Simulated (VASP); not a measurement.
Crystal: TaSe2.

```
Ta Se
1.0
     3.50985    0.00000    0.00000
    -1.75492    3.03962    0.00000
     0.00000    0.00000    6.59960
Ta Se
1 2
Direct
  0.00000 0.00000 0.00000
  0.33333 0.66667 0.24661
  0.66667 0.33333 0.75339
```

The cell is a database's computed one.

| Item | Value |
| --- | --- |
| Program | VASP 6.6.1 |
| Task | relaxation of cell and atoms |
| Functional | BEEF-vdW |
| Potentials or basis | VASP PAW PBE potentials, release 64 (Ta_pv, Se) |
| Cutoff | 600 eV |
| k mesh | 9 × 9 × 4 |
| Occupations | fermi-dirac, width 0.05 eV |
| Spin | no spin polarisation |

At the start: pressure 2.1 GPa; volume 23.47 Å³/atom.

How do energy, volume and symmetry change on relaxing?

Over 10 steps the energy falls by 5.2 meV/atom and the volume is 23.74 Å³/atom (+1.2 %); space group P-3m1 (No. 164, to 0.05 Å).

Step by step:
```
step  energy change (eV)  largest force (eV/Å)  pressure (GPa)  volume (Å³)
   1              0.0000                0.4593            2.14        70.41
   2              0.0171                0.5428           -3.55        73.65
   3             -0.0139                0.0383           -0.29        71.68
   4             -0.0139                0.0465           -0.25        71.66
   5             -0.0154                0.0231           -0.09        71.39
   6             -0.0157                0.0058            0.02        71.19
   7             -0.0157                0.0069            0.02        71.20
   8             -0.0157                0.0148           -0.04        71.30
   9             -0.0157                0.0078            0.01        71.22
  10             -0.0157                0.0006           -0.03        71.23
```

Final structure:
```
CELL_PARAMETERS angstrom
3.50575 0.00000 0.00000
-1.75288 3.03607 0.00000
0.00000 0.00000 6.69229
ATOMIC_POSITIONS crystal
Ta 0.00000 0.00000 0.00000
Se 0.33333 0.66667 0.24863
Se 0.66667 0.33333 0.75137
```

Caveat: the PAW data sets were made with another functional, which shifts forces and pressure a little.

Timing: the BEEF-vdW cell relaxation behind this (3 atoms in its input) took 5.8 min of wall time on one MPI rank of Intel Xeon 6975P-C (Granite Rapids). The command was `mpirun -np 1 vasp_std > vasp.out`. The host was shared with other jobs, which can slow a run.
